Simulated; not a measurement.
# PIr2: further runs on the relaxed cell

An exercise on one series of results from a longer session: the logs are not shown, and one member is left open.

The COD entry's cell or inner coordinates are ideal or old and differ from later refinements, so a difference from it is no clean test against experiment.

Program: an electronic-structure code. Level of theory: DFT PBE, scalar-relativistic, plane waves, PAW. These are calculated values, not measurements.

2 further runs of the same task are left out: 2 set aside as unsound or not needed.

## The structure to begin with

Symmetry: Fm-3m, No. 225, cubic system. Conventional cell: a = 5.586 Å, b = 5.586 Å, c = 5.586 Å, α = 90.00°, β = 90.00°, γ = 90.00°. P (site symmetry m-3m) is surrounded by 8 Ir at 2.42 Å. Ir (site symmetry -43m) has 4 P at 2.42 Å as nearest neighbours.

As a file:

```
CELL_PARAMETERS angstrom
0.00000 2.79296 2.79296
2.79296 0.00000 2.79296
2.79296 2.79296 0.00000
ATOMIC_POSITIONS crystal
P 0.00000 0.00000 0.00000
Ir 0.25000 0.25000 0.25000
Ir 0.75000 0.75000 0.75000
```

It is the result of an earlier relaxation at this level (volume 14.52 Å³/atom; gap on the mesh: none (metal)).

The first run:

input.yaml

```yaml
crystal:
  lattice:
    - [0.0, 2.7647438566, 2.7647438566]
    - [2.7647438566, 0.0, 2.7647438566]
    - [2.7647438566, 2.7647438566, 0.0]
  atoms:
    - { symbol: P, position: [0.0, 0.0, 0.0] }
    - { symbol: Ir, position: [0.25, 0.25, 0.25] }
    - { symbol: Ir, position: [0.75, 0.75, 0.75] }
basis:
  ecutwfc: 420
kpoints:
  mp_grid: { grid: [14, 14, 14] }
hamiltonian:
  xc: pbe
scf:
  occupations: { method: gaussian, width: 0.1 }
output:
  forces: true
  stress: true
  eigenvalues: true
```

On the command line:

```console
$ dft run input.yaml --threads 1 --pin off --max-ram 2560MiB --backend cpu --events-out ev --progress --plain --runs-dir out
```

Among the steps run: Volume × 0.97; Point at V/V0 = 1.03; Point at V/V0 = 0.94; The cell scaled to 1.06 of its volume; The cell scaled to 0.91 of its volume; The cell scaled to 1.10 of its volume; Point at V/V0 = 0.88.

One table of the session follows, with a row left open; its other results are not shown here.

It belongs to the step «Equation of state». 

```
volume (Å³/atom)  energy above the lowest point (meV/atom)  pressure (GPa)
          12.782                                     232.5           48.47
          13.217                                         ?               ?
          13.653                                      51.0           19.97
          14.089                                      12.0            9.10
          14.525                                       0.0            0.00
          14.960                                      10.7           -7.60
          15.396                                      40.3          -13.94
          15.977                                     103.8          -20.77
```

Estimate the missing values for volume (Å³/atom) = 13.217.

Worked estimate for «energy above the lowest point (meV/atom)». A straight line through the neighbours (12.782, 232.5) and (13.653, 51.0) gives 232.5 + (51.0 − 232.5) × (13.217 − 12.782) / (13.653 − 12.782) = 141.9; a parabola fitted to 3 rows on both sides gives 124.6.

As computed: energy above the lowest point (meV/atom): 122.5; pressure (GPa): 32.96. In «energy above the lowest point (meV/atom)» the line misses by +19.4 and the parabola by +2.1.

Timing: 10 of the runs behind this (inputs of 3 atoms) needed 1.6 to 23 s of wall time each (median 2.5 s), on one thread of Arm Neoverse V1 or Intel Xeon 6975P-C (Granite Rapids). Among them: PBE single point (7 runs), 2.2 to 2.6 s each; PBE cell relaxation, 23 s. Each time covers all that its run computed. The hosts were shared, and the program was a development build.
